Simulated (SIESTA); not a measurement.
# MnAu: equation of state with LDA

Crystal: MnAu.

```
Au Mn
1.0
     3.20776    0.00000    0.00000
     0.00000    3.20776    0.00000
     0.00000    0.00000    3.20776
Au Mn
1 1
Direct
  0.00000 0.00000 0.00000
  0.50000 0.50000 0.50000
```

The cell comes from a database or a generator and needn't be the stable form of this composition.

* Program: SIESTA 5.4.2
* Task: equation of state
* Functional: LDA
* Potentials or basis: PseudoDojo 0.4 standard (LDA files)
* Basis: DZP (energy shift 0.003 Ry; two zetas on semicore shells)
* Grid cutoff: 800 Ry
* Energy shift: 0.003 Ry
* k mesh: 6 × 6 × 6
* Occupations: fermi-dirac, width 0.05 eV
* Spin: collinear spin, ferromagnetic start
* Starting moments: [0.0, 4.0] μB

```json
{"Equilibrium volume": "15.09 Å³/atom (rough: see the caveat)", "Bulk modulus": "155 GPa (rough)"}
```

Energy against volume, from the lowest point:
```csv
volume (Å³/atom),energy (meV/atom)
15.513,0.00
15.843,10.56
16.173,26.69
16.503,47.07
16.834,70.65
17.164,97.28
17.494,127.26
```

All runs of the series together: 8.4 min on 1 thread of Arm Neoverse V1, on a shared host.

Caveat: the minimum lies near or beyond the end of the volumes run; short orbitals over semicore shells can move pressures by several GPa; the basis of atomic orbitals isn't converged, which shifts pressures, moduli and gaps. The run has no spin-orbit coupling, so splittings on Au are missing.
